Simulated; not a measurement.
**GaHO2: short molecular dynamics**

Aim: for GaHO2, run short molecular dynamics at set temperatures.

Computed with an electronic-structure code (DFT PBEsol, scalar-relativistic, plane waves, PAW, unless a step's input says otherwise).

## Step 1: Starting point

Symmetry: Pmn2_1, No. 31, orthorhombic system. Conventional cell: a = 2.965 Å, b = 4.334 Å, c = 4.900 Å, α = 90.00°, β = 90.00°, γ = 90.00°. Ga (site symmetry m) is surrounded by 6 O at 1.94 to 2.11 Å. H (site symmetry m) is surrounded by 1 O at 1.02 Å. Around O (site symmetry m) lie 1 H at 1.02 Å. O (site symmetry m) has 1 H at 1.53 Å and 3 Ga at 1.94 to 1.95 Å as nearest neighbours.

Structure file:

```xyz
16
Lattice="2.9647 -4.3336 0.0000 2.9647 4.3336 0.0000 -2.9647 0.0000 4.9001" Properties=species:S:1:pos:R:3 pbc="T T T"
Ga    1.4823    0.9740    2.4562
Ga    1.4823   -3.3596    2.4562
Ga    2.9647   -0.9740    0.0061
Ga    2.9647    3.3596    0.0061
H     1.4823    1.3220    0.0919
H     4.4470    1.3220    0.0919
H     2.9647   -1.3220    2.5419
H     0.0000   -1.3220    2.5419
O     0.0000    2.1883    3.1510
O     0.0000   -2.1453    3.1510
O     1.4823    2.1453    0.7009
O     1.4823   -2.1883    0.7009
O     2.9647   -0.0381    1.7163
O     0.0000   -0.0381    1.7163
O     1.4823    0.0381    4.1663
O    -1.4823    0.0381    4.1663
```

It goes back to an entry of the Materials Project, which need not be the stable form.

No relaxation comes first: the listed cell is the starting point.

## Step 2: The perfect supercell on the trajectory's mesh

Contents of input.yaml:

```yaml
crystal:
  lattice:
    - [2.96465307, -4.33355558, 0.0]
    - [2.96465307, 4.33355558, 0.0]
    - [-2.96465307, 0.0, 4.90006945]
  atoms:
    - { symbol: Ga, position: [0.38824827, 0.61300279, 0.50125106] }
    - { symbol: Ga, position: [0.88824827, 0.11300279, 0.50125106] }
    - { symbol: Ga, position: [0.61300279, 0.38824827, 0.00125106] }
    - { symbol: Ga, position: [0.11300279, 0.88824827, 0.00125106] }
    - { symbol: H, position: [0.106841255, 0.411906295, 0.01874755] }
    - { symbol: H, position: [0.606841255, 0.911906295, 0.01874755] }
    - { symbol: H, position: [0.911906295, 0.606841255, 0.51874755] }
    - { symbol: H, position: [0.411906295, 0.106841255, 0.51874755] }
    - { symbol: O, position: [0.069044675, 0.574000665, 0.64304534] }
    - { symbol: O, position: [0.569044675, 0.074000665, 0.64304534] }
    - { symbol: O, position: [0.074000665, 0.569044675, 0.14304534] }
    - { symbol: O, position: [0.574000665, 0.069044675, 0.14304534] }
    - { symbol: O, position: [0.67952803, 0.67072802, 0.35025605] }
    - { symbol: O, position: [0.17952803, 0.17072802, 0.35025605] }
    - { symbol: O, position: [0.67072802, 0.67952803, 0.85025605] }
    - { symbol: O, position: [0.17072802, 0.17952803, 0.85025605] }
  symmetry: { detect: false }
basis:
  ecutwfc: 420
kpoints:
  mp_grid: { grid: [2, 2, 2], shift: [0.5, 0.5, 0.5] }
hamiltonian:
  xc: pbesol
scf:
  occupations: { method: gaussian, width: 0.1 }
output:
  forces: true
  stress: true
  eigenvalues: true
```

Launch:

```
$ dft run input.yaml --threads 4 --pin off --max-ram 5120MiB --backend cpu --events-out ev --progress --plain --runs-dir out
```

Log, shortened:

```text
Warning: RAYON_NUM_THREADS=4 ignored (pool sized by the plan → 4); use --threads N
[...]
Pseudopotentials: kind: paw
Pseudopotential: Ga, paw, valence charge 13, recommended cutoff 420 eV (normal), Ga.paw
Pseudopotential: H, paw, valence charge 1, recommended cutoff 420 eV (normal), H.paw
Pseudopotential: O, paw, valence charge 6, recommended cutoff 420 eV (normal), O.paw
Functional definition: PBEsol
[...]
Crystal: 16 atoms, lattice volume = 125.907 Å³
Basis set: ecut = 420 eV, 2471 PW (Γ), exchange–correlation on 72×72×80 points (8 copies of the dense FFT grid, shifted against one another)
Bands: 68, of which v1, the nominal top of the filled ones, is band 52 counted from 1 (51 counted from 0)
Symmetry: 1 space group operations
k-points: 4 of 8 (time reversal used)
[...]
SCF iter   1: F=—  HF=-19527.958365 eV  |F-HF|=—  |Δ(HF+E_count)|=         —  Δρ=1.53e-2  dr2=2.20e-1  ethr=1.77e-3  ⟨swp⟩=5.2  Hψ=991  notcnv=0  defer=9
[...]
SCF iter   8: F=-19527.894524 eV  HF=-19527.894524 eV  |F-HF|=1.61e-8  |Δ(HF+E_count)|=   1.47e-9  Δρ=4.74e-6  dr2=2.38e-8  ethr=9.62e-11  ⟨swp⟩=10.2  Hψ=999  notcnv=0
[...]
SCF converged after 8 iterations
Free energy (F): -19527.894524 eV
[...]
E sigma→0 (E₀):  -19527.894524 eV
Fermi energy:    9.957370 eV
[...]
--- Forces (eV/Å), atoms counted from 1 ---
  atom   1  Ga     0.00000047     0.00308002    -0.01528137
  atom   2  Ga     0.00000054     0.00308085    -0.01528209
  atom   3  Ga     0.00000087    -0.00308127    -0.01528203
  atom   4  Ga    -0.00000028    -0.00308048    -0.01528222
  atom   5  H     -0.00000020    -0.36341599    -0.28714622
  atom   6  H     -0.00000003    -0.36341549    -0.28714569
  atom   7  H      0.00000004     0.36341442    -0.28714481
  atom   8  H     -0.00000005     0.36341512    -0.28714521
[...]
--- Stress (GPa, compression-positive) ---
        0.777374      -0.000000      -0.000001
       -0.000000       1.658780       0.000007
       -0.000001       0.000007       1.153699
  P = ⅓ Tr σ = 1.1966 GPa (11.966 kbar)
--- Band table (eV) ---
[...]
```

Run time: 0.98 s. Hardware: 4 threads of Intel Xeon 6975P-C (Granite Rapids), shared host; peak memory 0.55 GiB.

## Step 3: Molecular dynamics, 200 K

129 steps of 0.5 fs with a Langevin thermostat, velocities drawn for 200 K, at 1.00 times the reference volume.

Edit input.yaml of step 2 so:

```diff
@@ -22,3 +22,2 @@
     - { symbol: O, position: [0.17072802, 0.17952803, 0.85025605] }
-  symmetry: { detect: false }
 basis:
@@ -30,3 +29,5 @@
 scf:
-  occupations: { method: gaussian, width: 0.1 }
+  occupations: { method: fermi_dirac, width: 0.02 }
+  lower_state_search: "off"
+  convergence: { dr2_threshold: 1.0e-07 }
 output:
@@ -34,2 +35,9 @@
   stress: true
-  eigenvalues: true
+md:
+  timestep: 0.5
+  n_steps: 129
+  ensemble: nvt_langevin
+  temperature: 200.0
+  initial_velocities: maxwell_boltzmann
+  seed: 31552
+  friction: 0.02
```

Launch:

```
$ dft run input.yaml --threads 4 --pin off --max-ram 5120MiB --backend cpu --events-out ev --progress --plain --runs-dir out
```

Log, shortened:

```text
Warning: md: disabling space-group detection — thermal motion breaks the input geometry's symmetry, so no spatial operation reduces the k-mesh or symmetrises the density; time reversal is kept, so that k and −k are solved as one point where they differ and the mesh holds both, and exact [...]
Warning: output.stress: scf.convergence.dr2_threshold = 1e-7 eV (the SCF's general default) is looser than the 1.6e-9 eV advised for a printed stress (1e-10 eV for each atom of the cell: 16). What an SCF threshold leaves in a stress goes as its square root, and in the free energy as the [...]
Warning: RAYON_NUM_THREADS=4 ignored (pool sized by the plan → 4); use --threads N
[...]
[... 5 set-up lines as earlier in the session ...]
[...]
Crystal: 16 atoms, lattice volume = 125.907 Å³
Basis set: ecut = 420 eV, 2471 PW (Γ), exchange–correlation on 72×72×80 points (8 copies of the dense FFT grid, shifted against one another)
Bands: 68, of which v1, the nominal top of the filled ones, is band 52 counted from 1 (51 counted from 0)
[... 1 set-up line as earlier in the session ...]
k-points: 4 of 8 (time reversal used)
[...]
SCF iter   1: F=—  HF=-19527.958384 eV  |F-HF|=—  |Δ(HF+E_count)|=         —  Δρ=1.53e-2  dr2=2.20e-1  ethr=1.77e-3  ⟨swp⟩=6.0  Hψ=987  notcnv=0  defer=8
[...]
md step     0: t =     0.00 fs  T =   187.5 K  F+E_penalty+E_count = -19527.89452378 eV  E_kin = 0.387780 eV  P_inst = 1.5256 GPa  (8 SCF iters)
[...]
md step     9: t =     4.50 fs  T =   144.9 K  F+E_penalty+E_count = -19527.80340419 eV  E_kin = 0.299762 eV  P_inst = -0.0033 GPa  (4 SCF iters)
[...]
md step    18: t =     9.00 fs  T =   110.5 K  F+E_penalty+E_count = -19527.70043309 eV  E_kin = 0.228553 eV  P_inst = 0.0466 GPa  (4 SCF iters)
[...]
md step    27: t =    13.50 fs  T =   117.2 K  F+E_penalty+E_count = -19527.66717165 eV  E_kin = 0.242432 eV  P_inst = 1.2438 GPa  (4 SCF iters)
[...]
md step    36: t =    18.00 fs  T =   116.8 K  F+E_penalty+E_count = -19527.62852589 eV  E_kin = 0.241466 eV  P_inst = 0.3937 GPa  (4 SCF iters)
md step    37: t =    18.50 fs  T =   113.4 K  F+E_penalty+E_count = -19527.62753629 eV  E_kin = 0.234522 eV  P_inst = 0.1674 GPa  (4 SCF iters)
md step    38: t =    19.00 fs  T =   111.1 K  F+E_penalty+E_count = -19527.62259184 eV  E_kin = 0.229671 eV  P_inst = -0.0245 GPa  (4 SCF iters)
```

## Step 4: The log goes on: dynamics (nvt_langevin) at 200 K, volume x 1.0

Output, continued, shortened:

```text
md step    39: t =    19.50 fs  T =   123.1 K  F+E_penalty+E_count = -19527.61385282 eV  E_kin = 0.254607 eV  P_inst = -0.1640 GPa  (4 SCF iters)
[...]
md step    61: t =    30.50 fs  T =   160.7 K  F+E_penalty+E_count = -19527.66833948 eV  E_kin = 0.332257 eV  P_inst = 0.7822 GPa  (4 SCF iters)
[...]
md step    83: t =    41.50 fs  T =   169.6 K  F+E_penalty+E_count = -19527.60587630 eV  E_kin = 0.350682 eV  P_inst = -0.8041 GPa  (4 SCF iters)
[...]
md step   105: t =    52.50 fs  T =   169.6 K  F+E_penalty+E_count = -19527.53551827 eV  E_kin = 0.350707 eV  P_inst = -0.8939 GPa  (4 SCF iters)
[...]
md step   127: t =    63.50 fs  T =   170.8 K  F+E_penalty+E_count = -19527.53073990 eV  E_kin = 0.353229 eV  P_inst = 1.9438 GPa  (4 SCF iters)
md step   128: t =    64.00 fs  T =   164.1 K  F+E_penalty+E_count = -19527.52272583 eV  E_kin = 0.339320 eV  P_inst = 1.6656 GPa  (4 SCF iters)
[...]
SCF converged after 6 iterations
Free energy (F): -19527.514706 eV
[...]
E sigma→0 (E₀):  -19527.514706 eV
Fermi energy:    9.965029 eV
[...]
--- Forces (eV/Å), atoms counted from 1 ---
  atom   1  Ga     0.46120825    -0.50560652    -0.09940414
  atom   2  Ga    -1.09344969    -0.47247581    -0.32563373
  atom   3  Ga     0.17826189    -0.05939373    -0.37511325
  atom   4  Ga     0.70254078    -0.28827472     0.21739260
  atom   5  H      0.37416063    -0.50687564    -0.27602187
  atom   6  H     -0.23350423     0.77926467     0.72180747
  atom   7  H      0.07298218     0.07768897     0.01285365
  atom   8  H     -0.02811288     0.40579460     0.05080527
[...]
--- Stress (GPa, compression-positive) ---
        2.619030      -0.888234      -0.182708
       -0.888232       0.247079      -0.419645
       -0.182709      -0.419644       0.453737
  P = ⅓ Tr σ = 1.1066 GPa (11.066 kbar)
--- MD trajectory: 129 steps, t = 0.0 → 64.5 fs ---
  final state: T = 158.1 K   F+E_penalty+E_count = -19527.51470566 eV   E_kin = 0.327061 eV
```

Run time: 66 s. Hardware: 4 threads of Intel Xeon 6975P-C (Granite Rapids), shared host; peak memory 0.6 GiB.

## Step 5: Along the run

Every 7 steps (energy changes from step 0; pressure with its kinetic part):

```csv
time (fs),T (K),potential (meV/atom),pressure (GPa)
0.0,188,0.0,1.5
3.5,174,3.6,0.3
7.0,116,9.6,-0.2
10.5,140,12.3,0.4
14.0,116,15.3,1.4
17.5,108,16.8,0.6
21.0,118,19.4,-0.5
24.5,163,14.5,-0.4
28.0,211,11.5,0.8
31.5,176,13.8,0.4
35.0,164,16.4,-1.1
38.5,151,19.6,-1.2
42.0,168,17.5,-0.6
45.5,146,20.2,1.5
49.0,186,17.8,1.0
52.5,170,22.4,-0.9
56.0,202,22.3,-0.1
59.5,190,24.2,2.7
63.0,176,22.3,2.2
```

Positions and forces at chosen times:

```xyz
16
Lattice="2.965 -4.334 0.000 2.965 4.334 0.000 -2.965 0.000 4.900" Properties=species:S:1:pos:R:3:forces:R:3 pbc="T T T" time_fs=43.0 T_K=165
Ga    1.480    1.012    2.473    0.329   -0.215   -0.155
Ga    1.549   -3.348    2.476   -1.308   -0.149   -0.330
Ga    2.945   -0.962    0.037   -0.334    0.510   -0.052
Ga    2.924    3.293    0.010    0.394    1.055    0.196
H     1.457    1.370    0.030   -0.214   -0.036    0.775
H     4.443    1.322    0.038    0.017   -0.451    0.152
H     2.963   -1.280    2.599   -0.073    0.079   -0.252
H     0.062   -1.294    2.534   -0.064   -0.119    0.299
O    -0.007    2.164    3.173    0.299    0.769    0.023
O     0.071   -2.129    3.183   -0.490    0.502   -0.213
O     1.461    2.193    0.743   -0.083   -0.849   -0.855
O     1.449   -2.213    0.713    0.266    0.777   -0.106
O     2.944   -0.007    1.808    0.204   -0.761   -0.796
O    -0.024   -0.041    1.723    0.628   -0.165   -0.088
O     1.469    0.091    4.167   -0.148   -0.586    0.498
O    -1.543    0.074    4.165    0.577   -0.361    0.902
16
Lattice="2.965 -4.334 0.000 2.965 4.334 0.000 -2.965 0.000 4.900" Properties=species:S:1:pos:R:3:forces:R:3 pbc="T T T" time_fs=64.5 T_K=158
Ga    1.499    1.014    2.485    0.461   -0.506   -0.099
Ga    1.546   -3.372    2.501   -1.093   -0.472   -0.326
Ga    2.898   -0.953    0.071    0.178   -0.059   -0.375
Ga    2.909    3.339    0.028    0.703   -0.288    0.217
H     1.313    1.374    0.157    0.374   -0.507   -0.276
H     4.486    1.236    0.054   -0.234    0.779    0.722
H     2.949   -1.378    2.567    0.073    0.078    0.013
H     0.005   -1.302    2.551   -0.028    0.406    0.051
O     0.016    2.105    3.167   -0.443    1.027    0.118
O    -0.073   -2.056    3.244    0.591   -1.264   -0.490
O     1.435    2.179    0.764   -0.051    0.127    0.020
O     1.468   -2.196    0.711   -0.059   -1.267   -0.340
O     2.945   -0.016    1.727    0.489    0.174    0.919
O     0.039   -0.042    1.700   -0.357    0.119    0.470
O     1.487   -0.006    4.173   -0.365    0.743    0.102
O    -1.528    0.008    4.227   -0.239    0.911   -0.726
```

Pair distribution functions g(r) over the second half, up to half the cell's height:

```csv
r (Å),H-O,Ga-O
1.05,7.7,0.0
1.15,2.4,0.0
1.25,0.0,0.0
1.35,0.5,0.0
1.45,2.6,0.0
1.55,1.9,0.0
1.65,0.5,0.0
1.75,0.0,0.0
1.85,0.0,0.8
1.95,0.0,9.7
2.05,0.0,6.6
```

## Step 6: Outcome

| quantity | value |
| --- | --- |
| mean temperature, second half (200 K run) | 172 K, spread 18 K |
| mean pressure, second half (200 K run) | 0.4 GPa |
| mean potential energy above the perfect cell (200 K run) | 20 meV/atom |
| mean square move, first to last frame (200 K run) | Ga 0.00, H 0.01, O 0.00 Å² |

**Reading.** Over the second half of the 200 K run the temperature averages 172 K, with a standard deviation of 18 K. Among the stored frames no atom gets farther than 0.2 Å from its first place (drift of the whole removed), against a shortest distance of 1.02 Å, so within this short run the atoms stay near their sites. A harmonic crystal at 172 K would hold 21 meV/atom of potential energy; the run holds 20. Runs this short are not equilibrated, so the means are rough.
